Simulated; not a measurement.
Crystal: MnSe.

```
CELL_PARAMETERS angstrom
0.00000 2.73429 2.73429
2.73429 0.00000 2.73429
2.73429 2.73429 0.00000
ATOMIC_POSITIONS crystal
Se 0.50000 0.50000 0.50000
Mn 0.00000 0.00000 0.00000
```

The cell is a database's computed one.

```yaml
Program: an electronic-structure code
Task: relaxation of cell and atoms
Functional: PBE
Dispersion: D3(BJ)
Potentials_or_basis: all-electron LAPW, scalar-relativistic
Basis_error_allowed: 0.001 eV/atom
k_mesh: 8 × 8 × 8
Occupations: fermi-dirac, width 0.05 eV
Spin: collinear spin, ferromagnetic start
Starting_moments: "[0.0, 4.0] μB"
```

At the start: volume 20.44 Å³/atom.

Task: How do energy, volume and symmetry change on relaxing?

Result: Over 4 steps the energy falls by 37.7 meV/atom and the volume is 18.50 Å³/atom (-9.5 %); space group Fm-3m (No. 225, to 0.05 Å); moment 4.57 μB per cell.

The path:
```csv
step,energy change (eV),largest force (eV/Å),volume (Å³)
1,0.0000,0.0000,40.89
2,-0.0734,0.0000,36.39
3,-0.0754,0.0000,37.00
4,-0.0754,0.0000,37.00
```

Final structure:
```cif
data_structure
_symmetry_space_group_name_H-M 'P 1'
_symmetry_Int_Tables_number 1
_cell_length_a 3.7404
_cell_length_b 3.7404
_cell_length_c 3.7404
_cell_angle_alpha 60.000
_cell_angle_beta 60.000
_cell_angle_gamma 60.000
_cell_volume 37.00
loop_
_atom_site_label
_atom_site_type_symbol
_atom_site_fract_x
_atom_site_fract_y
_atom_site_fract_z
_atom_site_occupancy
Se1 Se 0.50000 0.50000 0.50000 1
Mn1 Mn 0.00000 0.00000 0.00000 1
```

Caveat: a cell with one magnetic atom can't hold antiferromagnetic order, which such compounds often take.

A run of the PBE+D3(BJ) cell relaxation behind this (2 atoms in its input) took 31 s of wall time on 2 threads of Arm Neoverse V1, with a peak memory of 0.41 GiB. The command was `dft run input.yaml --threads 2 --pin off --max-ram 6144MiB --backend cpu --events-out ev --progress --plain --runs-dir out`. The host was shared, so the time is rough. The program was a development build.
